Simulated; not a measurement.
**Al3Ni2 under changes of volume**

One of the cells (13.487 Å³/atom); the others are scaled copies at fixed shape and fractional positions:

```
CELL_PARAMETERS angstrom
3.99420 0.00000 0.00000
-1.99710 3.45907 0.00000
0.00000 0.00000 4.88086
ATOMIC_POSITIONS crystal
Ni 0.66667 0.33333 0.85343
Ni 0.33333 0.66667 0.14657
Al 0.66667 0.33333 0.35192
Al 0.33333 0.66667 0.64808
Al 0.00000 0.00000 0.00000
```

The cell comes from a database or a generator and needn't be the stable form of this composition.

| Item | Value |
| --- | --- |
| Program | unnamed code |
| Functional | PBE |
| Potentials or basis | built-in PAW |
| Cutoff | 420 eV (not typed: the program's choice for these potentials) |
| k mesh | 8 × 8 × 6 |
| Occupations | fermi-dirac, width 0.05 eV |
| Spin | collinear spin, ferromagnetic start |
| Starting moments | [1.0, 1.0, 0.0, 0.0, 0.0] μB |

| volume (Å³/atom) | energy over the lowest point (meV/atom) | pressure (GPa) | largest force (eV/Å) |
| --- | --- | --- | --- |
| 12.678 | 50.82 | 14.8 | 0.202 |
| 12.948 | 29.33 | 10.8 | 0.161 |
| 13.217 | 14.10 | 7.3 | 0.123 |
| 13.487 | 4.50 | 4.1 | 0.089 |
| 13.757 | 0.00 | 1.3 | 0.057 |
| 14.026 | ? | ? | ? |
| 14.296 | 4.29 | -3.6 | 0.010 |

Problem. What does the run at 14.026 Å³/atom give?

Solution. Energy over the lowest point 0.08 meV/atom; pressure -1.3 GPa; largest force 0.028 eV/Å.

Worked out: A Birch-Murnaghan fit of order 3 (a polynomial in V^(-2/3)) to the other rows has its minimum at 13.89 Å³/atom with B0 = V·E''(V) = 134 GPa and B' = 4.3 at fixed shape and positions, which overstates the stiffness. It gives 0.07 meV/atom at 14.026 Å³/atom, against the run's 0.08, and -dE/dV = -1.3 GPa, against -1.3.

Energies are extrapolated to zero smearing.

Caveats: the starting moments weren't kept.

Cost: 7 timed runs behind this (PBE single point; inputs of 5 atoms) took 7.1 to 8.8 s of wall time each (median 7.2 s), on 2 threads of Arm Neoverse V2. Launch command: `dft run input.yaml --threads 2 --pin off --max-ram 5120MiB --backend cpu --events-out ev --progress --plain --runs-dir out`. The hosts were shared with other jobs. The program was a development build.
